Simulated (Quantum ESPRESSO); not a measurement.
**TlCl under changes of volume**

One of the cells (28.179 Å³/atom); the others are scaled copies at fixed shape and fractional positions:

```
Tl Cl
1.0
     3.83400    0.00000    0.00000
     0.00000    3.83400    0.00000
     0.00000    0.00000    3.83400
Tl Cl
1 1
Direct
  0.00000 0.00000 0.00000
  0.50000 0.50000 0.50000
```

- Program: Quantum ESPRESSO 7.5
- Functional: PBEsol
- Potentials or basis: PseudoDojo 0.4.1 SR PBEsol standard
- Cutoff: 844 eV
- Density cutoff: 3374 eV
- k mesh: 7 × 7 × 7
- Occupations: fermi-dirac, width 0.05 eV
- Spin: no spin polarisation

```csv
volume (Å³/atom),energy over the lowest point (meV/atom),pressure (GPa),gap on the mesh (eV)
26.488,0.00,0.3,2.34
27.052,0.08,-0.3,2.37
27.615,2.24,-0.9,2.40
28.179,6.23,-1.4,2.42
28.743,?,?,?
29.306,18.82,-2.2,2.47
29.870,27.05,-2.5,2.49
```

Task: What does the run at 28.743 Å³/atom give?

Result: Energy over the lowest point 11.83 meV/atom; pressure -1.8 GPa; gap on the mesh 2.45 eV.

Worked out: A Birch-Murnaghan fit of order 3 (a polynomial in V^(-2/3)) to the other rows has its minimum at 26.75 Å³/atom with B0 = V·E''(V) = 30 GPa and B' = 5.2. It gives 11.83 meV/atom at 28.743 Å³/atom, against the run's 11.83, and -dE/dV = -1.8 GPa, against -1.8. A straight line through the other rows of the gap, of slope 1.24 eV per unit of ln V (its deformation potential), gives 2.44 eV, against the run's 2.45.

Energies are extrapolated to zero smearing.

Caveats: spin-orbit coupling is left out, which as a rule narrows the gap of such compounds by several tenths of an eV; an odd mesh through Γ misses points on the zone boundary, where band edges often lie.

Run times: 7 timed runs behind this (PBEsol single point; inputs of 2 atoms) took 9.5 to 11 s of wall time each (median 11 s), on one thread of Arm Neoverse V2. Launch command: `OMP_NUM_THREADS=1 pw.x -in pw.in > pw.out`. The hosts were shared with other jobs, which can slow a run.
